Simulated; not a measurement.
# ZnNi (Pm-3m): notebook, part 2 of 2

Earlier steps stand in the parts before.

## 4. Single point, PBE, collinear spin, random start

File input.yaml:

```yaml
crystal:
  lattice:
    - [2.9083, 0.0, 0.0]
    - [0.0, 2.9083, 0.0]
    - [0.0, 0.0, 2.9083]
  atoms:
    - { symbol: Zn, position: [0.5, 0.5, 0.5] }
    - { symbol: Ni, position: [0.0, 0.0, 0.0], spin: 1.06 }
hamiltonian:
  xc: pbe
  pseudopotentials: { kind: paw }
magnetization:
  spin_polarized: true
kpoints:
  mp_grid: { grid: [9, 9, 9] }
scf:
  occupations: { method: fermi_dirac, width: 0.05 }
output:
  forces: true
  stress: true
  eigenvalues: true
  write_density: true
  write_potential: true
  elf: true
  volumetric_format: npy
```

Potentials or basis: built-in PAW.

Run with:

```console
dft run input.yaml --threads 2 --pin off --max-ram 5632MiB --backend cpu --events-out ev --progress --plain --runs-dir out
```

Log:

```text
Warning: RAYON_NUM_THREADS=2 ignored (pool sized by the plan → 2); use --threads N
Engine: dft, aarch64-unknown-linux-gnu
Pseudopotentials: kind: paw
Pseudopotential: Zn, paw, valence charge 12, recommended cutoff 420 eV (normal), Zn.paw
Pseudopotential: Ni, paw, valence charge 18, recommended cutoff 420 eV (normal), Ni.paw
Functional definition: PBE
  parameter kappa = 0.804
  parameter beta = 0.06672455060314922
  exchange = pbe_x(kappa = kappa, mu = beta*pi^2/3)
  correlation = pbe_c(beta = beta)
Crystal: 2 atoms, lattice volume = 24.599 Å³
Basis set: ecut = 420 eV, 461 PW (Γ), exchange–correlation on 40×40×40 points (8 copies of the dense FFT grid, shifted against one another)
Bands: 20, of which v1, the nominal top of the filled ones, is band 15 counted from 1 (14 counted from 0)
Symmetry: 48 space group operations
[... 54 lines left out ...]
  E_ewald      = -4144.896483
  E_smearing   = -0.011963  (= −TS)
  E_closure    = -0.000000  (closes the sum)
  Σ components = -9159.221455   (vs F -9159.221455, Δ=0.00e0)
--- Forces (eV/Å), atoms counted from 1 ---
  atom   1  Zn     0.00000000    -0.00000000    -0.00000000
  atom   2  Ni    -0.00000000    -0.00000000     0.00000000
  max |Σ_I F_I| component: 2.45e-29 eV/Å
--- Stress (GPa, compression-positive) ---
       -2.388030      -0.000000       0.000000
        0.000000      -2.388030       0.000000
        0.000000       0.000000      -2.388030
  P = ⅓ Tr σ = -2.3880 GPa (-23.880 kbar)
--- Band table (eV; the first three rows and the last of 70) ---
  k-point 0 ↑: bands = ["-88.2164", "-48.6209", "-48.6209", "-48.6209", "4.7421", "7.2174", "7.2174", "7.9716", "7.9716", "7.9716", "12.5456", "12.5456", "13.7794", "13.7794", "13.7794", "21.7784", "21.7784", "21.7784", "27.1092", "27.1092"]
  k-point 1 ↑: bands = ["-88.2163", "-48.6232", "-48.6207", "-48.6207", "4.9718", "7.2440", "7.2690", "7.9503", "7.9503", "7.9811", "12.5339", "12.5563", "13.6769", "13.6769", "13.7706", "20.0601", "22.1533", "22.1533", "27.2054", "27.9416"]
  k-point 2 ↑: bands = ["-88.2159", "-48.6291", "-48.6203", "-48.6203", "5.6360", "7.3125", "7.4198", "7.8967", "7.8967", "8.0054", "12.4993", "12.5032", "13.4392", "13.4392", "13.7483", "17.3761", "23.2041", "23.2041", "27.5021", "28.4111"]
  k-point 34 ↓: bands = ["-88.1313", "-48.5571", "-48.5571", "-48.5571", "7.3458", "7.3735", "7.3735", "8.2446", "8.2446", "11.4574", "11.6886", "11.6886", "14.1192", "14.1192", "17.7342", "19.3368", "19.3368", "19.4693", "21.4872", "21.4872"]
```

rho_z.tsv:

```text
# z_ang	rho[e/angstrom^3]	rho_spin[e/angstrom^3]
# format = dft-planar-average/11
# lattice	2.908300000	0.000000000	0.000000000
# lattice	0.000000000	2.908300000	0.000000000
# lattice	0.000000000	0.000000000	2.908300000
# sites	2
# site	30	1.454150000	1.454150000	1.454150000
# site	28	0.000000000	0.000000000	0.000000000
0.000000	2.951547e0	1.432660e-2
0.145415	2.526867e0	1.056191e-2
0.290830	1.648455e0	5.033087e-3
0.436245	9.266371e-1	2.556496e-3
0.581660	5.466744e-1	1.535915e-3
0.727075	4.114198e-1	8.901867e-4
[... 12 lines left out ...]
2.617470	1.648455e0	5.033087e-3
2.762885	2.526867e0	1.056191e-2
```

v_z.tsv:

```text
# z_ang	v_es[eV]	v_tot_up[eV]	v_tot_dn[eV]
# format = dft-planar-average/11
# xc	pbe
# density_cutoff_ev	1680
# datasets	Zn=:simpson_from_first_knot:soft	Ni=:simpson_from_first_knot:soft
# lattice	2.908300000	0.000000000	0.000000000
# lattice	0.000000000	2.908300000	0.000000000
# lattice	0.000000000	0.000000000	2.908300000
# sites	2
# site	30	1.454150000	1.454150000	1.454150000
# site	28	0.000000000	0.000000000	0.000000000
0.000000	2.266275e0	-1.036831e1	-1.035381e1
0.145415	2.792584e0	-9.745021e0	-9.734822e0
0.290830	4.251858e0	-8.002755e0	-8.000256e0
0.436245	6.344272e0	-5.541427e0	-5.541477e0
0.581660	8.172282e0	-3.344381e0	-3.340134e0
0.727075	8.968796e0	-2.335989e0	-2.326791e0
[... 12 lines left out ...]
2.617470	4.251858e0	-8.002755e0	-8.000256e0
2.762885	2.792584e0	-9.745021e0	-9.734822e0
```

It took 2.3 s on 2 threads of Arm Neoverse V2, shared host; peak memory 0.29 GiB.

What came out:

| Item | Value |
| --- | --- |
| Free energy | -9159.2215 eV |
| Pressure | -2.4 GPa |
| Band gap on the k mesh | none (metal or under the smearing width) |
| Net moment | 0.07 μB per cell |
| Absolute moment | 0.07 μB per cell |
| Site moments | Zn -0.00; Ni +0.07 μB |

Levels at points of the mesh, in eV from the Fermi level:
Spin up:
```
           k point  band 12  band 13  band 14  band 15  band 16  band 17  band 18  band 19
(0.00, 0.00, 0.00)    -2.16    -0.92    -0.92    -0.92     7.08     7.08     7.08    12.41
```
Spin down:
| k point | band 12 | band 13 | band 14 | band 15 | band 16 | band 17 | band 18 | band 19 |
| --- | --- | --- | --- | --- | --- | --- | --- | --- |
| (0.00, 0.00, 0.00) | -2.06 | -0.88 | -0.88 | -0.88 | 7.08 | 7.08 | 7.08 | 12.43 |

Caveat: the starting moments weren't kept.

## 5. The runs side by side

```csv
spin,gap on the mesh (eV),pressure (GPa),moment (μB)
off,none,-2.4,-
"collinear, ferromagnetic start",none,-2.4,0.07
"collinear, random start",none,-2.4,0.07
```

Alike in all rows: task single point; level PBE; potentials or basis built-in PAW; cell as given; k mesh 9 × 9 × 9; cutoff (eV) 420; smearing fermi-dirac 0.05 eV.

Every run on the cell as given and a fine mesh finds a metal.

Caveats: the starting moments weren't kept (some runs).

Total energies depend on the potentials used, so only differences within one code and one set of settings carry meaning.
